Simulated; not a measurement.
Input, command and steps of a relaxation.

```yaml
crystal:
  lattice:
    - [4.1228876453, 0.0, 0.0]
    - [-2.0614438226, 3.5705254378, 0.0]
    - [0.0, 0.0, 5.4678782814]
  atoms:
    - { symbol: Bi, position: [0.3333333333, 0.6666666667, 0.25] }
    - { symbol: Bi, position: [0.6666666667, 0.3333333333, 0.75] }
    - { symbol: Pd, position: [0.0, 0.0, 0.0] }
    - { symbol: Pd, position: [0.0, 0.0, 0.5] }
basis:
  ecutwfc: 420
kpoints:
  mp_grid: { grid: [12, 12, 8] }
hamiltonian:
  xc: pbesol
scf:
  occupations: { method: gaussian, width: 0.1 }
output:
  forces: true
  stress: true
  eigenvalues: true
relax:
  adjacent_minimum: "off"
  f_tol: 0.01
  max_steps: 30
  cell: { stress_tol: 0.1, fix: [volume] }
```

```bash
dft run input.yaml --threads 1 --pin off --max-ram 2560MiB --backend cpu --events-out ev --progress --plain --runs-dir out
```

The calculation used DFT PBEsol, scalar-relativistic, plane waves, PAW.

The volume is held at 0.91 times that of the relaxed cell.

Of 3 frames 3 are shown, positions in Å and forces in eV/Å; the SCF threshold varies from step to step. Steps run on the plane waves of an earlier cell, with a Pulay correction in the pressure. The basis is chosen afresh for the last frame, the zero of the energies, and at times for earlier ones too; energy and pressure step there, also at an unchanged geometry.

```xyz
4
Lattice="4.1229 0.0000 0.0000 -2.0614 3.5705 0.0000 0.0000 0.0000 5.4679" Properties=species:S:1:pos:R:3:forces:R:3 pbc="T T T" step=1 free_energy_over_end_meV_per_atom=0.04 pressure_GPa=12.56
Bi    0.0000    2.3803    1.3670    0.0000    0.0000    0.0000
Bi    2.0614    1.1902    4.1009    0.0000    0.0000    0.0000
Pd    0.0000    0.0000    0.0000    0.0000    0.0000    0.0000
Pd    0.0000    0.0000    2.7339    0.0000    0.0000    0.0000
4
Lattice="4.1187 0.0000 0.0000 -2.0593 3.5669 0.0000 0.0000 0.0000 5.4790" Properties=species:S:1:pos:R:3:forces:R:3 pbc="T T T" step=2 free_energy_over_end_meV_per_atom=0.00 pressure_GPa=12.55
Bi    0.0000    2.3779    1.3698    0.0000    0.0000    0.0000
Bi    2.0593    1.1890    4.1093    0.0000    0.0000    0.0000
Pd    0.0000    0.0000    0.0000    0.0000    0.0000    0.0000
Pd    0.0000    0.0000    2.7395    0.0000    0.0000    0.0000
4
Lattice="4.1187 0.0000 0.0000 -2.0593 3.5669 0.0000 0.0000 0.0000 5.4790" Properties=species:S:1:pos:R:3:forces:R:3 pbc="T T T" step=3 free_energy_over_end_meV_per_atom=0.00 pressure_GPa=12.55
Bi    0.0000    2.3779    1.3698    0.0000    0.0000    0.0000
Bi    2.0593    1.1890    4.1093    0.0000    0.0000    0.0000
Pd    0.0000    0.0000    0.0000    0.0000    0.0000    0.0000
Pd    0.0000    0.0000    2.7395    0.0000    0.0000    0.0000
```

The run took 48 s on 1 thread of Arm Neoverse V1 (shared host), peak memory 0.5 GiB.

Spin–orbit coupling is left out, which can shift energies with elements as heavy as these.